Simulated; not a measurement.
**K₂NaAlF₆, settings compared**

input.yaml:

```yaml
crystal:
  lattice:
    - [0.0, 4.066023, 4.066023]
    - [4.066023, 0.0, 4.066023]
    - [4.066023, 4.066023, 0.0]
  atoms:
    - { symbol: K, position: [0.25, 0.25, 0.25] }
    - { symbol: K, position: [0.75, 0.75, 0.75] }
    - { symbol: Na, position: [0.5, 0.5, 0.5] }
    - { symbol: Al, position: [0.0, 0.0, 0.0] }
    - { symbol: F, position: [0.7775, 0.2225, 0.2225] }
    - { symbol: F, position: [0.2225, 0.7775, 0.2225] }
    - { symbol: F, position: [0.2225, 0.7775, 0.7775] }
    - { symbol: F, position: [0.7775, 0.2225, 0.7775] }
    - { symbol: F, position: [0.2225, 0.2225, 0.7775] }
    - { symbol: F, position: [0.7775, 0.7775, 0.2225] }
  symmetry: { tolerance: 0.0003 }
kpoints:
  mp_grid: { grid: [4, 4, 4], shift: [0, 0, 0] }
magnetization:
  spin_polarized: false
scf:
  occupations: { method: fermi_dirac }
hamiltonian:
  pseudopotentials: { kind: paw }
  xc: pbe
basis:
  ecutwfc: 420
output:
  forces: true
  stress: true
  eigenvalues: true
  write_density: true
  write_potential: true
  elf: true
  volumetric_format: npy
```

Run with:

```bash
dft run input.yaml --threads 1 --pin off --max-ram 2560MiB --backend cpu --events-out ev --progress --plain --runs-dir out
```

Origin of the cell: a database entry, scaled a little.

The smearing width isn't typed, so it takes its default of 0.1 eV.

Output of this run (shortened):

```
SCF iter   1: F=—  HF=-9964.769112 eV  Δρ=4.90e-4  dr2=6.12e-5
SCF iter   2: F=—  HF=-9964.768825 eV  Δρ=2.78e-4  dr2=3.04e-5
SCF iter   3: F=—  HF=-9964.769015 eV  Δρ=1.20e-4  dr2=5.96e-6
SCF iter   4: F=—  HF=-9964.769045 eV  Δρ=3.94e-5  dr2=1.24e-6
SCF iter   5: F=-9964.769045 eV  HF=-9964.769045 eV  Δρ=1.02e-5  dr2=9.65e-8
SCF iter   6: F=-9964.769045 eV  HF=-9964.769045 eV  Δρ=1.48e-6  dr2=2.57e-9
SCF 1 converged in 6 iterations: F = -9964.769045 eV  dr2 = 2.57e-9
SCF converged after 6 iterations
Free energy (F): -9964.769045 eV
Harris-Foulkes:  -9964.769045 eV  (|F-HF|=8.13e-10)
Internal energy: -9964.769045 eV  (E = F + TS)
E sigma→0 (E₀):  -9964.769045 eV
Fermi energy:    5.707860 eV
--- Per-component energies (eV) ---
  E_band       = -575.868612
  E_kinetic    = 1907.067356
  E_local      = -5666.990281  (includes V_loc(G=0)·N_el)
  E_nonlocal   = 590.077282
  E_hartree    = 2062.179565
  E_xc         = -834.646681
  E_vxc        = -1031.417499  (∫ρ·V_xc dr)
  E_paw        = -3498.699707  (= ΣΔE_a)
  E_vpaw       = -498.975620  (= ΣTr[D̂ρ^β])
  E_aug_tail   = 0.012582  (compensation charges beyond the density's cutoff)
  E_ewald      = -4523.769163
  E_smearing   = -0.000000  (= −TS)
  Σ components = -9964.769045   (vs F -9964.769045, Δ=0.00e0)
--- Forces (eV/Å), atoms counted from 1 ---
  atom   1  K     -0.000000     0.000000     0.000000
  atom   2  K      0.000000    -0.000000    -0.000000
  atom   3  Na     0.000000    -0.000000    -0.000000
  atom   4  Al    -0.000000    -0.000000     0.000000
  atom   5  F      0.379547    -0.000000     0.000000
  atom   6  F      0.000000     0.379547     0.000000
  atom   7  F     -0.379547     0.000000     0.000000
  atom   8  F     -0.000000    -0.379547    -0.000000
  atom   9  F     -0.000000    -0.000000     0.379547
  atom  10  F     -0.000000    -0.000000    -0.379547
  max |Σ_I F_I| component: 1.67e-16 eV/Å
--- Stress (GPa, compression-positive) ---
        3.420468      -0.000000       0.000000
       -0.000000       3.420468       0.000000
        0.000000      -0.000000       3.420468
  P = ⅓ Tr σ = 3.4205 GPa (34.205 kbar)
```

The same input was run again with these changes:

1. `scf.n_extra_bands` default → 16; `kpoints.mp_grid.grid` [4, 4, 4] → [3, 3, 3]
2. `hamiltonian.xc` pbe → pbesol; `hamiltonian.dispersion` default → d3bjatm; `kpoints.mp_grid.shift` [0, 0, 0] → [0.5, 0.5, 0.5]
3. `hamiltonian.xc` pbe → r2scan
4. `scf.mixing.algorithm` default → anderson; `scf.mixing.beta` default → 0.9; `scf.mixing.ndim` default → 8; `kpoints.mp_grid.grid` [4, 4, 4] → [3, 3, 3]

```csv
run,end,SCF iterations,P (GPa),max force component (eV/Å),moment (μB),ΔE(σ→0) (meV/atom)
base,converged,6,3.42,0.380,–,0
1,converged,6,3.42,0.380,–,0.02
2,converged,6,-1.04,0.227,–,–
3,converged,7,-0.50,0.150,–,–
4,converged,5,3.42,0.380,–,0.02
```

Energies are compared only where functional, datasets, charge and starting cell are the same.

Run 2: the k mesh keeps only part of the crystal's symmetry.
Run 3: the cutoff lies below the datasets' advice.

The base run ran for 5.4 s on 1 thread of AMD EPYC 7R43 64-Core Processor (Zen 3) (shared host), peak memory 0.45 GiB, from the program's own first density.
